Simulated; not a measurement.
# GeP: response to a displaced atom

GeP is deformed so: atom 1 (Ge) moved by (0.000, 0.000, 0.080) Å. What stress and forces result, by LAPW and PAW?

Method: DFT PBE, scalar-relativistic.

2 further runs of the same task are left out: 2 that didn't finish.

## 1. Starting point

It takes space group I4mm (No. 107, tetragonal). Conventional cell: a = 3.544 Å, b = 3.544 Å, c = 5.581 Å, α = 90.00°, β = 90.00°, γ = 90.00°. Ge (site symmetry 4mm) is surrounded by 5 P at 2.38 to 2.54 Å. P (site symmetry 4mm) is surrounded by 5 Ge at 2.38 to 2.54 Å.

Structure file:

```cif
data_structure
_symmetry_space_group_name_H-M 'P 1'
_symmetry_Int_Tables_number 1
_cell_length_a 3.7506
_cell_length_b 3.7506
_cell_length_c 3.7506
_cell_angle_alpha 123.612
_cell_angle_beta 123.612
_cell_angle_gamma 83.850
_cell_volume 35.05
loop_
_atom_site_label
_atom_site_type_symbol
_atom_site_fract_x
_atom_site_fract_y
_atom_site_fract_z
_atom_site_occupancy
Ge1 Ge 0.00000 0.00000 0.00000 1
P1 P 0.42700 0.42700 0.00000 1
```

Atoms are numbered in the order of the input: Ge1, P2.

## 2. The deformed structure

Space group I4mm before, I4mm after.

## 3. Full-potential LAPW

input.yaml

```yaml
crystal:
  lattice:
    - [-1.772, 1.772, 2.7905]
    - [1.772, -1.772, 2.7905]
    - [1.772, 1.772, -2.7905]
  atoms:
    - { symbol: Ge, position: [0.0143343487, 0.0143343487, 0.0] }
    - { symbol: P, position: [0.427, 0.427, 0.0] }
kpoints:
  mp_grid: { grid: [14, 14, 16] }
scf:
  occupations: { method: fermi_dirac, width: 0.03 }
hamiltonian:
  xc: pbe
  pseudopotentials: { kind: all_electron, lapw: { basis_error: 0.001 } }
output:
  forces: true
  stress: true
  eigenvalues: true
```

## 4. PAW on the default files

input.yaml: that of step 3 with these lines changed.

```diff
@@ -14,3 +14,3 @@
   xc: pbe
-  pseudopotentials: { kind: all_electron, lapw: { basis_error: 0.001 } }
+  pseudopotentials: { kind: paw }
 output:
@@ -19 +19,2 @@
   eigenvalues: true
+  efg: { contact_densities: true }
```

(Steps that only read results are left out.)

Q: Predict the outcome of this session. Wanted: pressure; largest shear or deviatoric stress; force on Ge1 along the move.

**Answer**, as computed:

| quantity | value |
| --- | --- |
| pressure | LAPW 4.39, PAW 4.38 GPa |
| largest shear or deviatoric stress (LAPW) | 5.54 GPa |
| force on Ge1 along the move | -0.763 eV/Å |

**Reading.** Ge1 feels a force against its move; no run of the undisplaced cell is shown, so any force that was there before is in it. No run of the undeformed cell stands beside it, so the pressure holds what the given cell had before the change. PAW: stress within 0.03 GPa of LAPW, forces within 4 meV/Å. The k mesh doesn't keep the crystal's whole symmetry, which leaves small spurious terms.

Cost: of two timed runs behind this (inputs of 2 atoms), the shorter took 20 s of wall time and the longer 2.3 min, on one thread (processor not recorded). The program was a development build.
